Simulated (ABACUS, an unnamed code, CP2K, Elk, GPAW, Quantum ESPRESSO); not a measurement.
# TePb: bulk modulus by level of theory

The structure is cubic, space group Fm-3m (No. 225). Conventional cell: a = 6.462 Å, b = 6.462 Å, c = 6.462 Å, α = 90.00°, β = 90.00°, γ = 90.00°. Pb (site symmetry m-3m) has 6 Te at 3.23 Å as nearest neighbours. Around Te (site symmetry m-3m) lie 6 Pb at 3.23 Å.

```tsv
rung	level	program and potentials	cutoff (eV)	k mesh	smearing	spin	core time	chip	bulk modulus (GPa)	notes
GGA	PBEsol	unnamed code, all-electron LAPW, scalar-relativistic	-	7 × 7 × 7	fermi-dirac 0.05	off	53 s	Arm Neoverse V1	44.8	-
LDA	LDA	CP2K, GTH_POTENTIALS Pb GTH-PADE-q4, Te GTH-PADE-q6; TZVP-MOLOPT-PBE-GTH basis	-	7 × 7 × 7	fermi-dirac 0.05	off	-	Arm Neoverse V1	48.1	atomic basis
GGA	PBE	GPAW, GPAW PAW data sets (gpaw-data 1.2.1)	600	7 × 7 × 7	fermi-dirac 0.05	off	-	Arm Neoverse V2	38.7	-
GGA	WC	GPAW, PAW data sets generated for this functional	600	6 × 6 × 6	fermi-dirac 0.05	off	-	Arm Neoverse V1	46.1	-
GGA	AM05	GPAW, PAW data sets generated for this functional	600	6 × 6 × 6	fermi-dirac 0.05	off	-	Arm Neoverse V1	42.4	-
LDA	LDA	unnamed code, all-electron LAPW, scalar-relativistic	-	7 × 7 × 7	methfessel-paxton 0.1	collinear, random start	2.1 min	Arm Neoverse V2	48.7	moment up to 0.00 μB a cell
LDA	LDA	Quantum ESPRESSO, PseudoDojo 0.4.1 SR LDA standard	1088	7 × 7 × 7	fermi-dirac 0.05	off	-	Intel Xeon Platinum 8375C Ice Lake	48.8	-
GGA	PBEsol	ABACUS, GBRV ultrasoft 1.5 PBEsol, plane waves	544	6 × 6 × 6	fermi-dirac 0.05	off	-	Intel Xeon 6975P-C Granite Rapids	45.4	fit through 4 volumes
GGA + dispersion	PBE+D3(BJ)	Quantum ESPRESSO, PseudoDojo 0.4.1 SR PBE standard	1088	7 × 7 × 7	fermi-dirac 0.05	off	-	Arm Neoverse V1	41.0	-
GGA	PBE	Elk, all-electron APW+lo, large basis	-	7 × 7 × 7	fermi-dirac 0.05	off	-	Arm Neoverse N1	39.1	-
```

Times are single runs on shared hosts and different chips, so they are rough; meshes, cutoffs and the tasks' sizes weigh on the time. Task: equation of state. Smearing widths are in eV. The cell comes from a database and isn't always the measured one. Meshes differ between rows, which moves values too. Meshes are those of the run's cell of 2 atoms unless a note names another. Runs on faulty files, with rough fits or with known faults for this quantity aren't shown. No row holds spin-orbit coupling.

By rung: LDA 48.7 to 48.8; GGA 38.7 to 46.1; GGA + dispersion 41.0; LDA in atomic bases 48.1 (GPa).

Quantum ESPRESSO was version 7.5.
